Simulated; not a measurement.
SnS2 (Berndtite-2T), 3 atoms in the cell. The structure is trigonal, space group P-3m1 (No. 164). The conventional cell has a = 3.639 Å, b = 3.639 Å, c = 5.868 Å, α = 90.00°, β = 90.00°, γ = 120.00°. Sn (site symmetry -3m) has 6 S at 2.56 Å as nearest neighbours. S (site symmetry 3m) is surrounded by 3 Sn at 2.56 Å. 

* Program: an electronic-structure code
* Task: band structure
* Functional: BLYP
* Potentials or basis: built-in PAW
* Cutoff: 420 eV (not typed: the program's choice for these potentials)
* k mesh: 8 × 8 × 5
* Occupations: fermi-dirac, width 0.05 eV
* Spin: no spin polarisation
* Path: [["G", "M", "K", "G", "A", "L", "H", "A"], ["L", "M"], ["K", "H"]]
* Points for each segment of the path: 14

Potentials or basis: built-in PAW.

Run with:

```sh
$ dft run input.yaml --threads 2 --pin off --max-ram 5632MiB --backend cpu --events-out ev --progress --plain --runs-dir out
```

Hardware: 2 threads of Intel(R) Xeon(R) Processor @ 2.50GHz (Skylake/Cascade Lake), with other jobs on the host.

Task: How long does it take, and how much memory?

Result: It took 7.9 s on 2 threads of Intel(R) Xeon(R) Processor @ 2.50GHz (Skylake/Cascade Lake) (shared host), peak memory 0.37 GiB. Counts: scf iterations 6, plane waves 1315, k points 40, bands 20.
